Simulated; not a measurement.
GaAs: energy along a strain

GaAs, F-43m, a = 5.745 Å. The program: PBE, PAW, 420 eV, Γ-centred 10×10×10 mesh on 2 atoms, Gaussian smearing 0.03 eV; no spin polarisation. Cell vectors (Å): 0.000 2.873 2.873; 2.873 0.000 2.873; 2.873 2.873 0.000. The cell is strained by x per cent times the pattern (1 -1 0 0 0 0) in the order xx yy zz yz xz xy (engineering shears), with fractional coordinates held. y is the free energy over the start, V0 = 23.706 Å³/atom. Symmetry makes y even in x. Points with a strain past 8.5 % were computed too (4) and aren't used here.

| x (%) | y (meV/atom) |
| --- | --- |
| -7.50 | 47.52 |
| 0.00 | 0.00 |
| 1.87 | 2.99 |
| 3.75 | 11.98 |
| 5.62 | ? |

**Question.** Fit y = c2 x² + c4 x⁴ to the other rows, get the stiffness along the pattern, and predict the missing energy.

**Answer.** Least squares on the rows shown. y = 0.85441 x² − 0.00017085 x⁴. The clamped-ion stiffness p·C·p = 2 × 8.544 eV × 160.2 / 23.706 Å³ = 115 GPa. At x = 5.62 the fit asked for gives 26.82 meV/atom. The run gave 26.78 meV/atom, so the fit is 0.04 meV/atom too high, a small miss on the scale of the series.

Cost: 9 runs of about 1.2 core-minutes in all, on Intel Xeon Platinum 8375C (Ice Lake) (shared hosts).